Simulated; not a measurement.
# MoP (P-6m2): notebook

Runs on MoP. Level: PBEsol. Tasks: relaxation of cell and atoms.

Everything below comes from runs of the program. Logs are shortened: lines on timing, memory, paths and dates and some standing lists are left out, and cuts for length are marked.

## (1) The crystal as given

The structure is hexagonal, space group P-6m2 (No. 187). The conventional cell has a = 3.223 Å, b = 3.223 Å, c = 3.191 Å, α = 90.00°, β = 90.00°, γ = 120.00°. Mo (site symmetry -6m2) is surrounded by 6 P at 2.45 Å. Around P (site symmetry -6m2) lie 6 Mo at 2.45 Å.

## (2) Relaxation of cell and atoms, PBEsol, target pressure 2 GPa, at which the enthalpy is minimised

Contents of input.yaml:

```yaml
crystal:
  lattice:
    - [3.223, 0.0, 0.0]
    - [-1.6115, 2.7911998764, 0.0]
    - [0.0, 0.0, 3.191]
  atoms:
    - { symbol: Mo, position: [0.0, 0.0, 0.0] }
    - { symbol: P, position: [0.3333333333, 0.6666666667, 0.5] }
hamiltonian:
  xc: pbesol
  pseudopotentials: { kind: paw }
kpoints:
  mp_grid: { grid: [10, 10, 8] }
scf:
  occupations: { method: fermi_dirac, width: 0.05 }
output:
  forces: true
  stress: true
  eigenvalues: true
relax:
  f_tol: 0.01
  max_steps: 40
  cell: { stress_tol: 0.05, p_target: 2.0 }
```

Potentials or basis: built-in PAW.

Launch:

```bash
$ dft run input.yaml --threads 2 --pin off --max-ram 5632MiB --backend cpu --events-out ev --progress --plain --runs-dir out
```

The log of the run:

```text
Warning: RAYON_NUM_THREADS=2 ignored (pool sized by the plan → 2); use --threads N
Engine: dft, aarch64-unknown-linux-gnu
Pseudopotentials: kind: paw
Pseudopotential: Mo, paw, valence charge 14, recommended cutoff 420 eV (normal), Mo.paw
Pseudopotential: P, paw, valence charge 5, recommended cutoff 420 eV (normal), P.paw
Functional definition: PBEsol
  exchange = pbesol_x
  correlation = pbesol_c
Crystal: 2 atoms, lattice volume = 28.706 Å³
Basis set: ecut = 420 eV, 551 PW (Γ), exchange–correlation on 48×48×48 points (8 copies of the dense FFT grid, shifted against one another)
Bands: 14, of which v1, the nominal top of the filled ones, is band 10 counted from 1 (9 counted from 0)
Symmetry: 12 space group operations
Space group: P-6m2 (ITA 187), of the structure as read, at distance tolerance 3.1e-5 Å
k-points: 70 of 800 (time reversal used)
Non-local potential: Mo, projectors of the file, l = 0: 3, l = 1: 2, l = 2: 2, l = 3: 1
Non-local potential: P, projectors of the file, l = 0: 2, l = 1: 2, l = 2: 2
PAW form: soft (Blöchl's): semilocal exchange-correlation on the pseudo side does not see the compensation charge
PAW frozen core: Mo, regenerated for the run's functional, and the local potential with it (the file was generated under x = pbe(κ = 0.804, μ = 0.2195149727645171), c = pbe(β = 0.06672455060314922))
PAW frozen core: P, regenerated for the run's functional, and the local potential with it (the file was generated under x = pbe(κ = 0.804, μ = 0.2195149727645171), c = pbe(β = 0.06672455060314922))
PAW one-centre angular grid: Mo, 590 points (default); XC on 64 Gauss nodes
PAW one-centre angular grid: P, 110 points (default); XC on 64 Gauss nodes
Initial density: superposition of atomic densities (neutral atoms: chi_scale 0, normalization atom), corrected by the library's trained network
Initial wavefunctions: pseudopotential atomic-orbital guess
Functional: x = pbesol(κ = 0.804, μ = 0.12345679012345678), c = pbesol(β = 0.046)
SCF iter   1: F=—  HF=-5639.042073 eV  |F-HF|=—  |Δ(HF+E_count)|=         —  Δρ=7.23e-3  dr2=6.00e-3  ethr=1.77e-3  ⟨swp⟩=5.4  Hψ=5778  notcnv=0
preconditioner: auto → none  [metal: Δε(μ)=0.074 eV  Ē_g=8.831 eV  σ=0.050 eV  W_gap=0.35  n_scr=8 (ndim 8)  ℏωp=23.0 eV  f_vac=0.000  D(μ)=0.48/eV (n_scr^D=0)  sad-step TF]
SCF iter   2: F=—  HF=-5639.041957 eV  |F-HF|=—  |Δ(HF+E_count)|=   1.16e-4  Δρ=4.19e-3  dr2=2.15e-3  ethr=3.16e-5  ⟨swp⟩=1.1  Hψ=1555  notcnv=0
SCF iter   3: F=—  HF=-5639.042057 eV  |F-HF|=—  |Δ(HF+E_count)|=   1.00e-4  Δρ=2.11e-4  dr2=9.53e-6  ethr=1.13e-5  ⟨swp⟩=2.4  Hψ=1446  notcnv=0
SCF iter   4: F=—  HF=-5639.042053 eV  |F-HF|=—  |Δ(HF+E_count)|=   3.50e-6  Δρ=4.27e-5  dr2=4.50e-7  ethr=5.02e-8  ⟨swp⟩=2.2  Hψ=1577  notcnv=0
iter 5 did not close the SCF: its close was put off for the readings that it lacked (scf_convergence_deferred on its scf_iter line)
SCF iter   5: F=-5639.042053 eV  HF=-5639.042053 eV  |F-HF|=1.19e-8  |Δ(HF+E_count)|=   1.13e-7  Δρ=8.13e-6  dr2=1.72e-8  ethr=2.37e-9  ⟨swp⟩=2.3  Hψ=1585  notcnv=0
SCF iter   6: F=-5639.042053 eV  HF=-5639.042053 eV  |F-HF|=9.19e-11  |Δ(HF+E_count)|=   5.22e-9  Δρ=1.58e-6  dr2=2.75e-10  ethr=9.08e-11  ⟨swp⟩=2.4  Hψ=3294  notcnv=0
SCF 1 converged in 6 iterations: F = -5639.042053 eV  dr2 = 2.75e-10
relax step   1: F+E_penalty+E_count = -5639.04205320 eV  Δ(F+E_penalty+E_count) = +0.000e0 eV  max|allowed force component| = 1.850e-17 eV/Å  Δτ_max = 0.0000 Å  P = -3.821 GPa  Ω = 28.706 Å³  (6 SCF iters, dr2 threshold 1.00e-7 eV, accepted)
Crystal: 2 atoms, lattice volume = 27.768 Å³
Initial density: handed on by an earlier stage of this run
Initial wavefunctions: those handed on with the density
iter 1 solved again at ethr=8.61e-6 eV; its pass at ethr=3.10e-3 eV (dr2=1.64e-3 eV) is discarded
SCF iter   1: F=—  HF=-5639.041790 eV  |F-HF|=—  |Δ(HF+E_count)|=         —  Δρ=2.29e-3  dr2=1.51e-3  ethr=8.61e-6  ⟨swp⟩=1.3  Hψ=6336  notcnv=0
preconditioner: auto → none  [metal: Δε(μ)=0.068 eV  Ē_g=9.075 eV  σ=0.050 eV  W_gap=0.32  n_scr=8 (ndim 8)  ℏωp=23.4 eV  f_vac=0.000  D(μ)=0.45/eV (n_scr^D=0)]
SCF iter   2: F=—  HF=-5639.041488 eV  |F-HF|=—  |Δ(HF+E_count)|=   3.01e-4  Δρ=1.06e-3  dr2=2.70e-4  ethr=7.92e-6  ⟨swp⟩=1.6  Hψ=1154  notcnv=0
SCF iter   3: F=—  HF=-5639.041447 eV  |F-HF|=—  |Δ(HF+E_count)|=   4.08e-5  Δρ=1.42e-4  dr2=2.81e-6  ethr=1.42e-6  ⟨swp⟩=2.5  Hψ=1353  notcnv=0
SCF iter   4: F=—  HF=-5639.041448 eV  |F-HF|=—  |Δ(HF+E_count)|=   8.37e-7  Δρ=2.11e-5  dr2=5.07e-8  ethr=1.48e-8  ⟨swp⟩=2.2  Hψ=1560  notcnv=0
iter 5 did not close the SCF: its close was put off for the readings that it lacked (scf_convergence_deferred on its scf_iter line)
SCF iter   5: F=-5639.041448 eV  HF=-5639.041448 eV  |F-HF|=4.57e-10  |Δ(HF+E_count)|=   1.10e-8  Δρ=3.50e-6  dr2=8.73e-10  ethr=2.67e-10  ⟨swp⟩=2.5  Hψ=1564  notcnv=0
SCF iter   6: F=-5639.041448 eV  HF=-5639.041448 eV  |F-HF|=3.64e-12  |Δ(HF+E_count)|=  5.06e-10  Δρ=2.26e-7  dr2=8.61e-12  ethr=4.59e-12  ⟨swp⟩=1.0  Hψ=2770  notcnv=0
SCF 2 converged in 6 iterations: F = -5639.041448 eV  dr2 = 8.61e-12
relax step   2: F+E_penalty+E_count = -5639.04144826 eV  Δ(F+E_penalty+E_count) = +6.049e-4 eV  max|allowed force component| = 0.000e0 eV/Å  Δτ_max = 0.0000 Å  P = +3.948 GPa  Ω = 27.768 Å³  energy of the carried Pulay correction = +2.006e-4 eV  (6 SCF iters, dr2 threshold 2.00e-7 eV, accepted)
Crystal: 2 atoms, lattice volume = 28.018 Å³
iter 1 solved again at ethr=1.46e-6 eV; its pass at ethr=3.10e-3 eV (dr2=2.78e-4 eV) is discarded
SCF iter   1: F=—  HF=-5639.046432 eV  |F-HF|=—  |Δ(HF+E_count)|=         —  Δρ=1.07e-3  dr2=2.90e-4  ethr=1.46e-6  ⟨swp⟩=2.0  Hψ=6760  notcnv=0
preconditioner: auto → none  [metal: Δε(μ)=0.103 eV  Ē_g=9.011 eV  σ=0.050 eV  W_gap=0.47  n_scr=8 (ndim 8)  ℏωp=23.3 eV  f_vac=0.000  D(μ)=0.45/eV (n_scr^D=0)]
SCF iter   2: F=—  HF=-5639.046343 eV  |F-HF|=—  |Δ(HF+E_count)|=   8.88e-5  Δρ=4.19e-4  dr2=2.78e-5  ethr=1.46e-6  ⟨swp⟩=2.5  Hψ=1364  notcnv=0
SCF iter   3: F=—  HF=-5639.046340 eV  |F-HF|=—  |Δ(HF+E_count)|=   2.86e-6  Δρ=1.12e-4  dr2=1.71e-6  ethr=1.46e-7  ⟨swp⟩=1.5  Hψ=1165  notcnv=0
iter 4 did not close the SCF: its close was put off for the readings that it lacked (scf_convergence_deferred on its scf_iter line)
SCF iter   4: F=-5639.046340 eV  HF=-5639.046340 eV  |F-HF|=7.10e-10  |Δ(HF+E_count)|=   1.95e-9  Δρ=7.11e-6  dr2=4.90e-9  ethr=8.99e-9  ⟨swp⟩=1.7  Hψ=1206  notcnv=0
iter 5 did not close the SCF: its close was put off for the readings that it lacked (scf_convergence_deferred on its scf_iter line)
SCF iter   5: F=-5639.046340 eV  HF=-5639.046340 eV  |F-HF|=1.76e-10  |Δ(HF+E_count)|=   2.75e-9  Δρ=1.35e-6  dr2=2.96e-10  ethr=2.58e-11  ⟨swp⟩=2.2  Hψ=1587  notcnv=0
SCF iter   6: F=-5639.046340 eV  HF=-5639.046340 eV  |F-HF|=0.00e0  |Δ(HF+E_count)|=  3.64e-11  Δρ=2.48e-7  dr2=5.87e-12  ethr=1.56e-12  ⟨swp⟩=1.0  Hψ=2856  notcnv=0
SCF 3 converged in 6 iterations: F = -5639.046340 eV  dr2 = 5.87e-12
relax step   3: F+E_penalty+E_count = -5639.04634002 eV  Δ(F+E_penalty+E_count) = -4.892e-3 eV  max|allowed force component| = 9.252e-18 eV/Å  Δτ_max = 0.0000 Å  P = +2.045 GPa  Ω = 28.018 Å³  energy of the carried Pulay correction = +1.485e-4 eV  (6 SCF iters, dr2 threshold 2.00e-7 eV, accepted)
Crystal: 2 atoms, lattice volume = 28.011 Å³
iter 1 solved again at ethr=1.02e-7 eV; its pass at ethr=3.10e-3 eV (dr2=1.94e-5 eV) is discarded
SCF iter   1: F=—  HF=-5639.046406 eV  |F-HF|=—  |Δ(HF+E_count)|=         —  Δρ=3.08e-4  dr2=2.53e-5  ethr=1.02e-7  ⟨swp⟩=2.7  Hψ=6219  notcnv=0
preconditioner: auto → none  [metal: Δε(μ)=0.096 eV  Ē_g=9.011 eV  σ=0.050 eV  W_gap=0.44  n_scr=8 (ndim 8)  ℏωp=23.3 eV  f_vac=0.000  D(μ)=0.45/eV (n_scr^D=0)]
SCF iter   2: F=—  HF=-5639.046396 eV  |F-HF|=—  |Δ(HF+E_count)|=   9.38e-6  Δρ=1.07e-4  dr2=1.76e-6  ethr=1.02e-7  ⟨swp⟩=2.2  Hψ=1422  notcnv=0
iter 3 did not close the SCF: its close was put off for the readings that it lacked (scf_convergence_deferred on its scf_iter line)
SCF iter   3: F=-5639.046396 eV  HF=-5639.046396 eV  |F-HF|=7.60e-9  |Δ(HF+E_count)|=   3.40e-7  Δρ=3.03e-5  dr2=1.01e-7  ethr=9.26e-9  ⟨swp⟩=2.1  Hψ=1364  notcnv=0
iter 4 did not close the SCF: its close was put off for the readings that it lacked (scf_convergence_deferred on its scf_iter line)
SCF iter   4: F=-5639.046396 eV  HF=-5639.046396 eV  |F-HF|=2.64e-11  |Δ(HF+E_count)|=   4.03e-9  Δρ=2.33e-6  dr2=4.47e-10  ethr=5.31e-10  ⟨swp⟩=1.1  Hψ=993  notcnv=0
iter 5 did not close the SCF: its close was put off for the readings that it lacked (scf_convergence_deferred on its scf_iter line)
SCF iter   5: F=-5639.046396 eV  HF=-5639.046396 eV  |F-HF|=1.09e-11  |Δ(HF+E_count)|=  9.00e-11  Δρ=3.57e-7  dr2=2.06e-11  ethr=2.35e-12  ⟨swp⟩=2.4  Hψ=1603  notcnv=0
SCF iter   6: F=-5639.046396 eV  HF=-5639.046396 eV  |F-HF|=0.00e0  |Δ(HF+E_count)|=  1.82e-12  Δρ=9.91e-8  dr2=6.45e-13  ethr=1.00e-12  ⟨swp⟩=1.0  Hψ=2240  notcnv=0
SCF 4 converged in 6 iterations: F = -5639.046396 eV  dr2 = 6.45e-13
relax step   4: F+E_penalty+E_count = -5639.04639612 eV  Δ(F+E_penalty+E_count) = -5.610e-5 eV  max|allowed force component| = 7.401e-17 eV/Å  Δτ_max = 0.0000 Å  P = +1.985 GPa  Ω = 28.011 Å³  energy of the carried Pulay correction = +1.493e-4 eV  (6 SCF iters, dr2 threshold 2.00e-7 eV, accepted)
Initial wavefunctions: pseudopotential atomic-orbital guess (no wavefunctions were taken with the density)
iter 1 solved again at ethr=2.17e-8 eV; its pass at ethr=3.10e-3 eV (dr2=4.13e-6 eV) is discarded
SCF iter   1: F=—  HF=-5639.046256 eV  |F-HF|=—  |Δ(HF+E_count)|=         —  Δρ=3.47e-5  dr2=4.37e-8  ethr=2.17e-8  ⟨swp⟩=3.1  Hψ=8737  notcnv=0
preconditioner: auto → none  [metal: Δε(μ)=0.094 eV  Ē_g=9.011 eV  σ=0.050 eV  W_gap=0.43  n_scr=8 (ndim 8)  ℏωp=23.3 eV  f_vac=0.000  D(μ)=0.45/eV (n_scr^D=0)]
SCF iter   2: F=—  HF=-5639.046257 eV  |F-HF|=—  |Δ(HF+E_count)|=   9.81e-7  Δρ=1.68e-5  dr2=9.08e-9  ethr=2.30e-10  ⟨swp⟩=2.1  Hψ=1417  notcnv=0
SCF iter   3: F=—  HF=-5639.046257 eV  |F-HF|=—  |Δ(HF+E_count)|=   9.36e-9  Δρ=1.13e-6  dr2=9.21e-11  ethr=4.78e-11  ⟨swp⟩=2.9  Hψ=1601  notcnv=0
iter 4 did not close the SCF: its close was put off for the readings that it lacked (scf_convergence_deferred on its scf_iter line)
SCF iter   4: F=-5639.046257 eV  HF=-5639.046257 eV  |F-HF|=1.82e-12  |Δ(HF+E_count)|=  6.73e-11  Δρ=2.15e-7  dr2=3.99e-12  ethr=1.00e-12  ⟨swp⟩=1.4  Hψ=1257  notcnv=0
iter 5 did not close the SCF: its close was put off for the readings that it lacked (scf_convergence_deferred on its scf_iter line)
SCF iter   5: F=-5639.046257 eV  HF=-5639.046257 eV  |F-HF|=2.73e-12  |Δ(HF+E_count)|=  2.73e-12  Δρ=2.11e-8  dr2=1.39e-13  ethr=1.00e-12  ⟨swp⟩=1.0  Hψ=980  notcnv=0
iter 6 did not close the SCF: its close was put off for the readings that it lacked (scf_convergence_deferred on its scf_iter line)
SCF iter   6: F=-5639.046257 eV  HF=-5639.046257 eV  |F-HF|=9.09e-13  |Δ(HF+E_count)|=    0.00e0  Δρ=2.94e-9  dr2=1.14e-15  ethr=1.00e-12  ⟨swp⟩=1.0  Hψ=980  notcnv=0
iter 7 did not close the SCF: its close was put off for the readings that it lacked (scf_convergence_deferred on its scf_iter line)
SCF iter   7: F=-5639.046257 eV  HF=-5639.046257 eV  |F-HF|=1.82e-12  |Δ(HF+E_count)|=  9.09e-13  Δρ=9.33e-10  dr2=3.01e-16  ethr=1.00e-12  ⟨swp⟩=1.0  Hψ=980  notcnv=0
SCF iter   8: F=-5639.046257 eV  HF=-5639.046257 eV  |F-HF|=0.00e0  |Δ(HF+E_count)|=    0.00e0  Δρ=1.73e-10  dr2=4.93e-18  ethr=1.00e-12  ⟨swp⟩=2.0  Hψ=2569  notcnv=0
SCF 5 converged in 8 iterations: F = -5639.046257 eV  dr2 = 4.93e-18
relax step   5: F+E_penalty+E_count = -5639.04625657 eV  Δ(F+E_penalty+E_count) = +1.395e-4 eV  max|allowed force component| = 7.401e-17 eV/Å  Δτ_max = 0.0000 Å  P = +1.982 GPa  Ω = 28.011 Å³  stress off target by 2.63e-2 GPa  SCF on the basis re-selected at this cell (its energy is not comparable with the rows above)  (8 SCF iters)
basis re-selected at this cell: Δ(F+E_penalty+E_count) = +1.395e-4 eV, ΔP = -0.003 GPa vs the last step (what re-selecting the basis moved, of the pressure what is left beyond the Pulay correction that the steps carried, after the strain that the cell walked since its last selection, with what the two solves' SCF thresholds leave and, on support functions, any second-order correction that the steps lacked; it is no measure of the basis error at this ecutwfc). This SCF's stress stands 2.63e-2 GPa from its target on what of the cell is left free (relax.cell.stress_tol is 5.00e-2 GPa) and its largest allowed force component is 7.40e-17 eV/Å (relax.f_tol is 1.00e-2 eV/Å): within both
SCF converged after 8 iterations
Free energy (F): -5639.046257 eV
Harris-Foulkes:  -5639.046257 eV  (|F-HF|=0.00e0)
Internal energy: -5639.042295 eV  (E = F + TS)
E sigma→0 (E₀):  -5639.044276 eV
Entropy (-TS):   -0.003962 eV (-1.981 meV/atom)
Fermi energy:    17.649060 eV
--- Per-component energies (eV) ---
  E_band       = -55.278188
  E_kinetic    = 518.926678
  E_local      = -1009.217409  (includes V_loc(G=0)·N_el)
  E_nonlocal   = 178.585116
  E_hartree    = 351.534329
  E_xc         = -246.650201
  E_vxc        = -293.444025  (∫ρ·V_xc dr)
  E_paw        = -3698.320064  (= ΣΔE_a)
  E_vpaw       = -153.197251  (= ΣTr[D̂ρ^β])
  E_aug_tail   = 0.000045  (compensation charges beyond the density's cutoff)
  E_ewald      = -1734.156184
  E_core_change = 0.255395  (= ΣΔE_core)
  E_smearing   = -0.003962  (= −TS)
  E_closure    = 0.000000  (closes the sum)
  Σ components = -5639.046257   (vs F -5639.046257, Δ=0.00e0)
--- Forces (eV/Å), atoms counted from 1 ---
  atom   1  Mo     0.00000000     0.00000000     0.00000000
  atom   2  P      0.00000000     0.00000000    -0.00000000
  max |Σ_I F_I| component: 3.52e-16 eV/Å
--- Stress (GPa, compression-positive) ---
        1.985551      -0.000000       0.000000
       -0.000000       1.985551      -0.000000
        0.000000      -0.000000       1.973681
  P = ⅓ Tr σ = 1.9816 GPa (19.816 kbar)
--- Band table (eV; the first three rows and the last of 70) ---
  k-point 0: bands = ["-43.4163", "-17.6096", "-17.3789", "-17.3789", "3.5747", "13.2941", "14.2817", "14.2817", "16.9841", "17.9550", "17.9550", "21.9235", "21.9235", "23.2453"]
  k-point 1: bands = ["-43.4130", "-17.6585", "-17.3747", "-17.3747", "3.8365", "12.9865", "14.4018", "14.4018", "16.9015", "17.3545", "17.3545", "22.3370", "22.3370", "23.4460"]
  k-point 2: bands = ["-43.4050", "-17.7746", "-17.3646", "-17.3646", "4.5622", "11.8949", "14.7019", "14.7019", "16.4043", "16.4043", "17.3383", "22.0609", "22.0609", "23.9874"]
  k-point 69: bands = ["-43.3542", "-17.8396", "-17.6324", "-17.5578", "6.7314", "10.6988", "11.8316", "14.3663", "16.1900", "19.3242", "21.1172", "21.3393", "22.2004", "23.3608"]
--- Relaxed structure (4 steps of the walk, 4 accepted, 1 SCFs on fresh bases) ---
  F+E_penalty+E_count = -5639.04625657 eV   max|allowed force component| = 7.401e-17 eV/Å   (the final SCF, on the basis selected at the relaxed cell)
  cell:  # Å, volume = 28.0108 Å³
    - [3.19573832080001, -5.4060099551347855e-34, 0.0]
    - [-1.597869160400005, 2.7675905696602325, 0.0]
    - [0.0, 0.0, 3.167029166973834]
  atoms:
    - { symbol: Mo, position: [0.0, -3.700743415524894e-17, 0.0] }
    - { symbol: P, position: [0.3333333333333333, 0.6666666666666666, 0.5000000000000001] }
```

Wall time 7.3 s (2 threads of Arm Neoverse V2, shared host); peak memory 0.33 GiB.

Results:

```
Free energy                                            : -5639.0463 eV
Relaxed volume                                         : 14.01 Å³/atom
Relaxed cell                                           : a = 3.196 Å, b = 3.196 Å, c = 3.167 Å, α = 90.00°, β = 90.00°, γ = 120.00°
Space group after relaxing (to 0.05 Å)                 : P-6m2 (No. 187)
Energy change on relaxing (the enthalpy is what falls) : -2.1 meV/atom
Ionic steps                                            : 5
Pressure after relaxing                                : 2.0 GPa
Band gap on the k mesh                                 : none (metal or under the smearing width)
```

The path:
```tsv
step	energy change (eV)	largest force (eV/Å)	volume (Å³)
1	0.0000	0.0000	28.71
2	0.0006	0.0000	27.77
3	-0.0043	0.0000	28.02
4	-0.0043	0.0000	28.01
5	-0.0042	0.0000	28.01
```

Final structure:
```yaml
crystal:
  lattice:
    - [3.19574, 0.00000, 0.00000]
    - [-1.59787, 2.76759, 0.00000]
    - [0.00000, 0.00000, 3.16703]
  atoms:
    - { symbol: Mo, position: [0.00000, 0.00000, 0.00000] }
    - { symbol: P, position: [0.33333, 0.66667, 0.50000] }
```

Caveat: the plane-wave basis is chosen anew once the cell has moved, so the energies of steps on either side of that aren't comparable; the PAW data sets come from PBE, with cores solved anew for the run's functional, which leaves a small shift of forces and pressure.

## (3) Relaxation of cell and atoms, PBEsol, target pressure 5 GPa, at which the enthalpy is minimised

input.yaml, as its differences from that of step 2:

```diff
@@ -19,2 +19,6 @@
   eigenvalues: true
+  write_density: true
+  write_potential: true
+  elf: true
+  volumetric_format: npy
 relax:
@@ -22,2 +26,2 @@
   max_steps: 40
-  cell: { stress_tol: 0.05, p_target: 2.0 }
+  cell: { stress_tol: 0.05, p_target: 5.0 }
```

Potentials or basis: built-in PAW.

Launch:

```bash
$ dft run input.yaml --threads 2 --pin off --max-ram 5632MiB --backend cpu --events-out ev --progress --plain --runs-dir out
```

It took 7.8 s on 2 threads of Arm Neoverse V2, shared host; peak memory 0.33 GiB.

It converged, with:

| Property | Result |
| --- | --- |
| Free energy | -5639.0390 eV |
| Relaxed volume | 13.84 Å³/atom |
| Relaxed cell | a = 3.180 Å, b = 3.180 Å, c = 3.159 Å, α = 90.00°, β = 90.00°, γ = 120.00° |
| Space group after relaxing (to 0.05 Å) | P-6m2 (No. 187) |
| Energy change on relaxing (the enthalpy is what falls) | +1.5 meV/atom |
| Ionic steps | 5 |
| Pressure after relaxing | 5.0 GPa |
| Band gap on the k mesh | none (metal or under the smearing width) |

The path:
| step | energy change (eV) | largest force (eV/Å) | volume (Å³) |
| --- | --- | --- | --- |
| 1 | 0.0000 | 0.0000 | 28.71 |
| 2 | 0.0228 | 0.0000 | 27.26 |
| 3 | 0.0025 | 0.0000 | 27.69 |
| 4 | 0.0029 | 0.0000 | 27.67 |
| 5 | 0.0031 | 0.0000 | 27.67 |

Final structure:
```xyz
2
Lattice="3.1803 0.0000 0.0000 -1.5902 2.7542 0.0000 0.0000 0.0000 3.1594" Properties=species:S:1:pos:R:3 pbc="T T T"
Mo    0.0000    0.0000    0.0000
P     0.0000    1.8362    1.5797
```

Levels at points of the mesh, in eV from the Fermi level:
| k point | band 7 | band 8 | band 9 | band 10 | band 11 | band 12 | band 13 | band 14 |
| --- | --- | --- | --- | --- | --- | --- | --- | --- |
| (0.00, 0.00, 0.00) | -3.40 | -3.40 | -0.68 | 0.31 | 0.31 | 4.33 | 4.33 | 5.65 |
| (0.00, 0.00, -0.50) | -2.78 | -2.78 | -1.77 | -1.77 | 1.38 | 3.04 | 3.04 | 8.01 |
| (0.00, -0.50, 0.00) | -4.09 | -3.96 | -1.21 | -0.44 | 1.84 | 2.56 | 4.79 | 6.19 |
| (0.00, -0.50, -0.50) | -5.41 | -4.56 | -1.08 | 1.56 | 1.94 | 3.76 | 5.29 | 6.27 |

Caveat: the plane-wave basis is chosen anew once the cell has moved, so the energies of steps on either side of that aren't comparable; the PAW data sets come from PBE, with cores solved anew for the run's functional, which leaves a small shift of forces and pressure.

[end of part 1 of 2]
